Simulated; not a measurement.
## Bi: equation of state with BLYP

The system is Bi.

```
CELL_PARAMETERS angstrom
-1.98143 1.98143 1.98143
1.98143 -1.98143 1.98143
1.98143 1.98143 -1.98143
ATOMIC_POSITIONS crystal
Bi 0.00000 0.00000 0.00000
```

This isn't the form of Bi at room conditions, which is rhombohedral.

| Item | Value |
| --- | --- |
| Program | unnamed code |
| Task | equation of state |
| Functional | BLYP |
| Potentials or basis | built-in PAW |
| Cutoff | 420 eV |
| Density cutoff | 1680 eV |
| k mesh | 9 × 9 × 9 |
| Occupations | fermi-dirac, width 0.05 eV |
| Spin | no spin polarisation |

The equilibrium volume is 34.20 Å³/atom (rough: see the caveat). The bulk modulus is 42 GPa (rough).

Energy against volume, from the lowest point:
| volume (Å³/atom) | energy (meV/atom) |
| --- | --- |
| 29.250 | 121.22 |
| 29.872 | 87.35 |
| 30.495 | 59.71 |
| 31.117 | 37.70 |
| 31.739 | 20.76 |
| 32.362 | 8.36 |
| 32.984 | 0.00 |

All runs of the series together: 3.2 s on 2 threads of AMD EPYC 9B14 (Zen 4), with other jobs on the host.

Caveat: the potentials were made for another functional, which shifts forces and pressure; the minimum lies near or beyond the end of the volumes run.
